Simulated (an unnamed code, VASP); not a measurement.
**CdH2O2: VASP beside the unnamed code**

File INCAR:

```
SYSTEM = CdH2O2
PREC = Accurate
ENCUT = 520
EDIFF = 1E-7
ISMEAR = 0
SIGMA = 0.05
LREAL = .False.
LASPH = .True.
NELM = 100
ALGO = Fast
ISIF = 2
LWAVE = .False.
LCHARG = .False.
GGA = PE
NBANDS = 21
```

Contents of KPOINTS:

```
regular mesh
0
Gamma
  9 9 6
  0 0 0
```

Contents of POSCAR:

```
CdH2O2
1.0
    3.8398216553      0.0000000000      0.0000000000
   -1.9199108277      3.3253830995      0.0000000000
    0.0000000000      0.0000000000      4.4413930000
Cd H O
1 2 2
Direct
    0.3333333333      0.6666666667      0.9873000000
    0.0000000000      0.0000000000      0.0080770000
    0.6666666667      0.3333333333      0.4318850000
    0.0000000000      0.0000000000      0.7861940000
    0.6666666667      0.3333333333      0.2118940000
```

Input for the unnamed code:

```yaml
crystal:
  lattice:
    - [3.8398216553, 0.0, 0.0]
    - [-1.9199108277, 3.3253830995, 0.0]
    - [0.0, 0.0, 4.441393]
  atoms:
    - { symbol: Cd, position: [0.3333333333, 0.6666666667, 0.9873] }
    - { symbol: H, position: [0.0, 0.0, 0.008077] }
    - { symbol: H, position: [0.6666666667, 0.3333333333, 0.431885] }
    - { symbol: O, position: [0.0, 0.0, 0.786194] }
    - { symbol: O, position: [0.6666666667, 0.3333333333, 0.211894] }
basis:
  ecutwfc: 420
kpoints:
  mp_grid: { grid: [9, 9, 6] }
hamiltonian:
  xc: pbe
scf:
  occupations: { method: gaussian, width: 0.05 }
output:
  forces: true
  stress: true
  eigenvalues: true
```

The cell comes from a database or a generator and needn't be the stable form of this composition.

Alike in both runs: task single point; functional PBE; k mesh 9 × 9 × 6; occupations gaussian, width 0.05 eV; no spin polarisation.

```csv
,VASP,unnamed code
version,VASP 6.6.1,unnamed code
potentials or method,"VASP PAW PBE potentials, release 64 (Cd, H, O)","scalar-relativistic, plane waves, PAW"
plane-wave cutoff (eV),520,420
valence electrons in the cell,26,34
```

The unnamed code gave:

| Property | Result |
| --- | --- |
| gap on the k mesh at the Fermi level (eV) | 1.26 |
| least direct gap on the mesh (eV) | 1.78 |
| pressure (GPa) | -1.2 |
| largest component of the traceless stress (GPa) | 0.34 |
| rms of the force components (eV/Å) | 0.106 |

Q: Which values does VASP return?

A: gap on the k mesh at the Fermi level (eV): 1.24; least direct gap on the mesh (eV): 1.76; pressure (GPa): -0.7; largest component of the traceless stress (GPa): 0.48; rms of the force components (eV/Å): 0.065.

Atom by atom the forces differ by 0.064 eV/Å (rms over components). The two sets of potentials don't hold the same shells in valence.

Caveats: an odd mesh through Γ misses points on the zone boundary, where band edges often lie. PBE gaps usually lie below the measured ones, often by a third to a half.
